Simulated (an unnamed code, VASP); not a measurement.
## One calculation of Fe, two programs

Contents of INCAR:

```
SYSTEM = Fe
PREC = Accurate ; ENCUT = 520
EDIFF = 1E-8 ; ISMEAR = -1
SIGMA = 0.08 ; LREAL = .False.
LASPH = .True. ; NELM = 80
ALGO = Normal ; ISIF = 2
LWAVE = .False. ; LCHARG = .False.
GGA = PS ; LEFG = .True.
NBANDS = 15
```

KPOINTS

```
regular mesh
0
Gamma
  17 17 10
  0 0 0
```

Contents of POSCAR:

```
Fe
1.0
    2.4422445470      0.0000000000      0.0000000000
   -1.2211222735      2.1150458200      0.0000000000
    0.0000000000      0.0000000000      3.8546984657
Fe
2
Direct
    0.3333333333      0.6666666667      0.2500000000
    0.6666666667      0.3333333333      0.7500000000
```

Input for the unnamed code:

```yaml
crystal:
  lattice:
    - [2.442244547, 0.0, 0.0]
    - [-1.2211222735, 2.11504582, 0.0]
    - [0.0, 0.0, 3.8546984657]
  atoms:
    - { symbol: Fe, position: [0.3333333333, 0.6666666667, 0.25] }
    - { symbol: Fe, position: [0.6666666667, 0.3333333333, 0.75] }
kpoints:
  mp_grid: { grid: [17, 17, 10] }
scf:
  occupations: { method: fermi_dirac, width: 0.08 }
hamiltonian:
  xc: pbesol
  pseudopotentials: { kind: all_electron, datasets: crystal }
output:
  forces: true
  stress: true
  eigenvalues: true
  efg: { contact_densities: true }
```

Change from the starting cell: volume scaled by 1.01, crystal datasets.

Alike in both runs: task electric field gradients; functional PBEsol; k mesh 17 × 17 × 10; occupations fermi-dirac, width 0.08 eV; no spin polarisation.

|  | VASP | unnamed code |
| --- | --- | --- |
| version | VASP 6.6.1 | unnamed code |
| potentials or method | VASP PAW PBE potentials, release 64 (Fe) | all-electron PAW with datasets made for the crystal, scalar-relativistic |
| plane-wave cutoff (eV) | 520 | see its input |

```csv
,VASP,unnamed code,unnamed code less VASP
pressure (GPa),-4.7,-4.3,+0.33
largest component of the traceless stress (GPa),0.40,0.49,+0.089
Vzz of the field gradient on the site that differs most (V/Å²),-8.0,-4.6,+3.47
```

The unnamed code ran all-electron here, so the differences hold the error of VASP's frozen core and of both bases. The unnamed code warned: «printed_levels_off».

Caveats: the PAW data sets were made with another functional, which shifts forces and pressure a little (VASP); the run has no spin polarisation. Spin polarisation is off, so any magnetic state and its effect on volume and gap are missing.

Time and hardware:

|  | unnamed code | VASP |
| --- | --- | --- |
| wall time | 17 s | not given |
| run on | 1 thread | 1 core |
| processor | Intel Xeon 6975P-C (Granite Rapids) | Intel Xeon Platinum 8124M (Skylake/Cascade Lake) |
| launch command | `dft run input.yaml --threads 1 --pin off --max-ram 3072MiB --backend cpu --events-out ev --progress --plain --runs-dir out` | `mpirun -np 1 vasp_std > vasp.out` |

Each run was timed once on a host shared with other jobs, which can slow it. A run may also have computed things that aren't shown. The unnamed code was a development build.
